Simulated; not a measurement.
# MoIr: reading a single point

```
Ir Mo
1.0
     4.38483    0.00000    0.00000
     0.00000    2.72456    0.00000
     0.00000    0.00000    4.75609
Ir Mo
2 2
Direct
  0.25000 0.50000 0.66700
  0.75000 0.50000 0.33300
  0.25000 0.00000 0.16700
  0.75000 0.00000 0.83300
```

Level: r2SCAN, no spin polarisation; 500 eV; 8×12×7 Γ-centred mesh; fermi-dirac occupations (width 0.1 eV); the program, fixed geometry.

- At the Fermi level: It is a metal, with about 2.8 states/eV a cell as the mean within 0.25 eV of the Fermi level, mostly Mo d (54 %) and Ir d (34 %).
- Contacts: Ir–Mo at 2.70 Å: least valence density 0.43 e/Å³ and ELF 0.32 there. Ir–Ir at 2.71 Å: least valence density 0.45 e/Å³ and ELF 0.35 there. Mo–Mo at 2.71 Å: least valence density 0.40 e/Å³ and ELF 0.34 there. Both are smooth PAW fields, read partly inside the augmentation spheres.
- Formation energy: -0.31 eV an atom against the elements' usual phases (free molecules for gases, crystals otherwise, with no correction for O₂ or N₂), so it is bound against them; other compounds may still compete. Relaxing would lower it.
- Forces: The largest is on Ir1 (and as large on other atoms): 0.70 eV/Å, components (0.00, 0.00, 0.70). It makes 73° with the line to a nearest neighbour, Mo4 at 2.70 Å.

Origin: a database entry at a rescaled volume. Caveats: atoms or cell far from equilibrium.

Time and hardware: the run behind this (4 atoms in its input) needed 71 s of wall time on one thread (processor not recorded). The program was a development build.
